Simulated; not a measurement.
YN (P6_3/mmc) from a database structure, relaxed with r2SCAN. Space group P6_3/mmc (No. 194), hexagonal; conventional cell a = 4.019 Å, c = 4.904 Å, 17.15 Å³ an atom. Y has 5 N at 2.32–2.45 Å; N has 5 Y at 2.32–2.45 Å.

The axes x, y and z are those of this cell:
```
CELL_PARAMETERS angstrom
4.01900 0.00000 0.00000
-2.00950 3.48056 0.00000
0.00000 0.00000 4.90399
ATOMIC_POSITIONS crystal
Y 0.33333 0.66667 0.75000
Y 0.66667 0.33333 0.25000
N 0.33333 0.66667 0.25000
N 0.66667 0.33333 0.75000
```

Unstrained: With PBE the valence top lies at Γ and the conduction bottom at K, 0.725 eV higher; the smallest vertical gap, at K, is 0.986 eV. r2SCAN gives an indirect gap of 1.108 eV, from Γ to K; the least direct gap is 1.371 eV at K. The HSE06 gap is indirect, 1.689 eV (Γ to K), below the direct gap of 1.977 eV at K. Meshes: PBE 12×12×6, r2SCAN 12×12×6, HSE06 6×6×4. Strains are changes of length per length, and xy shears are angles. After each strain the atoms were relaxed again with r2SCAN within the symmetry that the strain leaves, so tilts or polar shifts that break it weren't tested; points keep the names that they have in the unstrained zone. Calculated for a static, non-magnetic cell.

**Question.** Apply uniaxial +0.93 % along y, other directions held. How far does the gap move, against the unstrained cell?

**Answer.** PBE: the gap goes from 0.725 to 0.729 eV (+0.004 eV). r2SCAN: the gap goes from 1.108 to 1.112 eV (+0.004 eV). HSE06: the gap goes from 1.689 to 1.695 eV (+0.006 eV). The r2SCAN energy rises by 0.9 meV an atom.

**Question.** Estimate what biaxial -5.56 % in x and y, z held does to the gap.

**Answer.** PBE: the gap goes from 0.725 to 0.539 eV (-0.186 eV); it turns from indirect (Γ → K) to direct (K). r2SCAN: the gap goes from 1.108 to 0.914 eV (-0.194 eV); it turns from indirect (Γ → K) to direct (K). HSE06: the gap goes from 1.689 to 1.535 eV (-0.154 eV); it turns from indirect (Γ → K) to direct (K). The r2SCAN energy rises by 130.4 meV an atom.

**Question.** Estimate what isotropic +0.3 % on every length does to the gap.

**Answer.** PBE: the gap goes from 0.725 to 0.735 eV (+0.010 eV). r2SCAN: the gap goes from 1.108 to 1.118 eV (+0.010 eV). HSE06: the gap goes from 1.689 to 1.697 eV (+0.008 eV). The r2SCAN energy rises by 0.6 meV an atom.

**Question.** Apply xy shear, engineering strain (angle) +2.09 %. How far does the gap move, against the unstrained cell?

**Answer.** PBE: the gap goes from 0.725 to 0.725 eV (0.000 eV); the edges go from Γ → K to Γ → (1/3, 0.339, 0). r2SCAN: the gap goes from 1.108 to 1.108 eV (0.000 eV); the edges go from Γ → K to Γ → (1/3, 0.339, 0). HSE06: the gap goes from 1.689 to 1.688 eV (-0.001 eV); the edges go from Γ → K to Γ → (1/3, 0.339, 0). The r2SCAN energy rises by 0.5 meV an atom.

The meshes of the hybrids are coarse, so their gaps aren't converged to the digits shown.

Wall time of the runs with 4 atoms in the input: PBE single point (5 runs), 1.5 to 5.7 s each; r2SCAN single point (5 runs), 3.2 to 15 s each; HSE06 single point (5 runs), 33 to 53 s each. They ran on 4 threads of Arm Neoverse V2. Launch command: `dft run input.yaml --threads 4 --pin off --max-ram 4608MiB --backend cpu --events-out ev --progress --plain --runs-dir out`. This isn't a like-for-like benchmark. The hosts were shared, and the program was a development build.
